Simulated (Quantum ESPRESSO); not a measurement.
AlAs:

```
As Al
1.0
     0.00000    2.83040    2.83040
     2.83040    0.00000    2.83040
     2.83040    2.83040    0.00000
As Al
1 1
Direct
  0.75000 0.75000 0.75000
  0.00000 0.00000 0.00000
```

| Item | Value |
| --- | --- |
| Program | Quantum ESPRESSO 7.5 |
| Task | phonon dispersion |
| Functional | LDA |
| Potentials or basis | GBRV 1.5 LDA |
| Cutoff | 612 eV |
| Density cutoff | 4898 eV |
| k mesh | 4 × 4 × 4, shifted |
| Occupations | fermi-dirac, width 0.05 eV |
| Spin | no spin polarisation |
| Form of the LDA correlation | PZ81 |
| Mixing beta | 0.5 |
| Most SCF iterations | 120 |
| SCF threshold | 4e-10 Ry |
| q mesh | 4 × 4 × 4 |

The cell and the atoms were relaxed first, to 22.38 Å³/atom (a = 3.985 Å, b = 3.985 Å, c = 3.985 Å, α = 60.00°, β = 60.00°, γ = 60.00°), and the response was taken there.

The first run showed a gap, so the response started from a second, tighter run with fixed occupations.

What are the zero-point energy, and the vibrational entropy and heat capacity at 298.15 K?

Zero-point energy 44.0 meV/atom; entropy 3.29 k_B/atom (27.4 J/(K·mol of atoms)); Cv 2.64 k_B/atom, 88 % of the classical limit. These are harmonic values without the electrons' part.

Phonon frequencies at the corners of the path (cm⁻¹, interpolated; i marks imaginary ones):
| point | frequencies |
| --- | --- |
| Γ | 0 0 0 360 360 394 |
| X | 94 94 213 333 333 389 |
| W | 122 130 194 337 337 342 |
| K | 97 130 200 329 335 364 |
| L | 70 70 209 349 349 368 |
| U | 97 130 200 329 335 364 |

Harmonic thermodynamics per atom at this volume (zero-point energy 44.0 meV, Debye temperature from the second moment 491 K):
| T (K) | free energy (meV) | entropy (k_B) | heat capacity Cv (k_B) |
| --- | --- | --- | --- |
| 50 | 43.6 | 0.32 | 0.65 |
| 100 | 40.8 | 1.01 | 1.40 |
| 200 | 26.3 | 2.30 | 2.30 |
| 298.15 | 2.5 | 3.29 | 2.64 |
| 500 | -68.1 | 4.72 | 2.86 |
| 800 | -209.2 | 6.09 | 2.94 |

Phonon states per cell in windows of 20 cm⁻¹ (negative: imaginary):
| from (cm⁻¹) | total | As | Al |
| --- | --- | --- | --- |
| 0 | 0.00 | 0.00 | 0.00 |
| 20 | 0.01 | 0.01 | 0.00 |
| 40 | 0.08 | 0.06 | 0.02 |
| 60 | 0.31 | 0.23 | 0.08 |
| 80 | 0.74 | 0.55 | 0.19 |
| 100 | 0.64 | 0.47 | 0.17 |
| 120 | 0.30 | 0.22 | 0.07 |
| 140 | 0.08 | 0.07 | 0.01 |
| 160 | 0.16 | 0.14 | 0.02 |
| 180 | 0.59 | 0.56 | 0.03 |
| 200 | 0.08 | 0.08 | 0.00 |
| 220 | 0.00 | 0.00 | 0.00 |
| 240 | 0.00 | 0.00 | 0.00 |
| 260 | 0.00 | 0.00 | 0.00 |
| 280 | 0.00 | 0.00 | 0.00 |
| 300 | 0.00 | 0.00 | 0.00 |
| 320 | 0.86 | 0.20 | 0.66 |
| 340 | 1.39 | 0.31 | 1.08 |
| 360 | 0.55 | 0.06 | 0.49 |
| 380 | 0.17 | 0.03 | 0.14 |

Timing: the Quantum ESPRESSO run behind this took 14 min on one thread of Intel Xeon 6975P-C (Granite Rapids). The host was shared, so the time is rough.
